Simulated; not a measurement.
Level of theory: DFT, PBE, PAW with the program's default frozen-core files, scalar-relativistic.

Each compound is held at the geometry listed; prototypes and MP cells needn't be known phases (conventional cell, sites, settings):

YSnAu: P6_3mc, a = 4.64 Å, b = 4.64 Å, c = 7.37 Å, α = 90.00°, β = 90.00°, γ = 120.00°; Y 2a (0.000 0.000 0.250), Sn 2b (0.667 0.333 0.472), Au 2b (0.667 0.333 0.070); COD 1510305, reported; 7×7×4 k mesh, smearing 0.05 eV, no spin
YGeAu: P6_3mc, a = 4.41 Å, b = 4.41 Å, c = 7.31 Å, α = 90.00°, β = 90.00°, γ = 120.00°; Y 2a (0.000 0.000 0.034), Ge 2b (0.333 0.667 0.825), Au 2b (0.333 0.667 0.250); COD 1510171, reported; 7×7×4 k mesh, smearing 0.05 eV, no spin
LaGeAu: P6_3mc, a = 4.46 Å, b = 4.46 Å, c = 8.16 Å, α = 90.00°, β = 90.00°, γ = 120.00°; La 2a (0.000 0.000 0.010), Ge 2b (0.333 0.667 0.777), Au 2b (0.333 0.667 0.250); COD 1510164, reported; 9×9×5 k mesh, smearing 0.05 eV, no spin
LuGeAu: P6_3mc, a = 4.38 Å, b = 4.38 Å, c = 7.11 Å, α = 90.00°, β = 90.00°, γ = 120.00°; Lu 2a (0.000 0.000 0.994), Ge 2b (0.333 0.667 0.289), Au 2b (0.333 0.667 0.700); COD 1510166, reported; 9×9×5 k mesh, smearing 0.05 eV, no spin

Semilocal functionals give too small gaps and can close them; gaps under 0.4 eV may also close off the mesh.

Spin–orbit coupling is left out, though it moves levels of the heavy atoms by tenths of an eV or more.

The table gives the Bader charge on Au.

```tsv
compound	charge	gap
YSnAu (P6_3mc)	?	none
YGeAu (P6_3mc)	-1.21 e	none
LaGeAu (P6_3mc)	?	none
LuGeAu (P6_3mc)	-1.22 e	none
```

Fill in "charge" for the row "YSnAu (P6_3mc)".

-1.35 e.

Give the missing entry: row "LaGeAu (P6_3mc)", column "charge".

-1.04 e.

Cost: 4 timed runs behind this (inputs of 6 atoms) needed 33 to 73 s of wall time each, on 2 threads (processor not recorded). The program was a development build.
